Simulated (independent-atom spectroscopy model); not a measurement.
**Electron backscattering and penetration of W₂C**

Material: W₂C, density 16.574 g/cm³ (from a DFT-relaxed cell). Monte Carlo simulation with 6000 electron tracks, free-atom Dirac elastic cross sections and the Joy-Luo stopping power; no straggling, secondaries or channelling.

Beam tilt 0° from the normal.

```
beam (keV)  backscatter coefficient  mean exit energy / beam energy  depth holding 99 % of tracks (nm)  median deposition depth (nm)  radius holding 90 % of exits (nm)
         7                     0.44                            0.75                                120                            35                                 60
        20                     0.45                            0.77                                600                           170                                310
        30                     0.47                            0.77                               1100                           320                                590
```

Run: 1.6 s of CPU time on 1 thread of Intel(R) Xeon(R) Processor @ 2.60GHz (shared host), peak memory 0.87 GiB.
